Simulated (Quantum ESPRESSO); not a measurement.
Cu3Pd under changes of volume

One of the cells (12.561 Å³/atom); the others are scaled copies at fixed shape and fractional positions:

```
Pd Cu
1.0
     3.69000    0.00000    0.00000
     0.00000    3.69000    0.00000
     0.00000    0.00000    3.69000
Pd Cu
1 3
Cartesian
  0.0000 0.0000 0.0000
  1.8450 1.8450 0.0000
  1.8450 0.0000 1.8450
  0.0000 1.8450 1.8450
```

| Property | Result |
| --- | --- |
| Program | Quantum ESPRESSO 7.5 |
| Functional | PBEsol |
| Potentials or basis | GBRV 1.5 PBEsol |
| Cutoff | 762 eV |
| Density cutoff | 6095 eV |
| k mesh | 7 × 7 × 7 |
| Occupations | fermi-dirac, width 0.05 eV |
| Spin | no spin polarisation |

```csv
volume (Å³/atom),energy over the lowest point (meV/atom),pressure (GPa)
11.807,9.58,6.8
12.058,1.66,2.6
12.310,0.00,-1.2
12.561,3.92,-4.5
12.812,?,?
13.063,25.84,-9.9
13.315,42.74,-12.2
```

Problem. What does the run at 12.812 Å³/atom give?

Solution. Energy over the lowest point 12.74 meV/atom; pressure -7.4 GPa.

Worked out: A Birch-Murnaghan fit of order 3 (a polynomial in V^(-2/3)) to the other rows has its minimum at 12.25 Å³/atom with B0 = V·E''(V) = 178 GPa and B' = 5.3. It gives 12.74 meV/atom at 12.812 Å³/atom, against the run's 12.74, and -dE/dV = -7.0 GPa, against -7.4.

Energies are extrapolated to zero smearing.

Cost: 7 timed runs behind this (PBEsol single point; inputs of 4 atoms) took 49 to 65 s of wall time each (median 52 s), on 2 MPI ranks of AMD EPYC (Zen 3). Launch command: `OMP_NUM_THREADS=1 mpirun -n 2 pw.x -nk 2 -in pw.in > pw.out`. The hosts were shared with other jobs, which can slow a run.
